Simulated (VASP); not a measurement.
A run of VASP 6.6.1:

The input INCAR:

```
ALGO = Fast
EDIFF = 1E-6
ENCUT = 520
GGA = PE
ISIF = 2
ISMEAR = 0
LASPH = True
LCHARG = False
LREAL = False
LWAVE = False
NBANDS = 15
NELM = 100
PREC = Accurate
SIGMA = 0.03
```

Contents of KPOINTS:

```
k-points
0
Gamma
  12 12 12
```

Contents of POSCAR:

```
YN
1.0
    0.0457218750      2.4385000000      2.4385000000
    2.4842218750      0.0000000000      2.4842218750
    2.4385000000      2.4385000000      0.0457218750
Y N
1 1
Direct
    0.0000000000      0.0000000000      0.0000000000
    0.5000000000      0.5000000000      0.5000000000
```

Potentials or basis: VASP PAW PBE potentials, release 64 (Y_sv, N).

Run with:

```sh
$ cat potpaw_PBE.64/Y_sv/POTCAR potpaw_PBE.64/N/POTCAR > POTCAR
$ mpirun -np 1 vasp_std > vasp.out
```

Hardware: 1 thread of Intel(R) Xeon(R) 6975P-C (Granite Rapids) (shared host).

Task: How long does it take, and how much memory?

Result: Wall time 73 s on 1 thread of Intel(R) Xeon(R) 6975P-C (Granite Rapids), on a shared host, peak memory 0.28 GiB. Counts: scf iterations 16, k points 280.
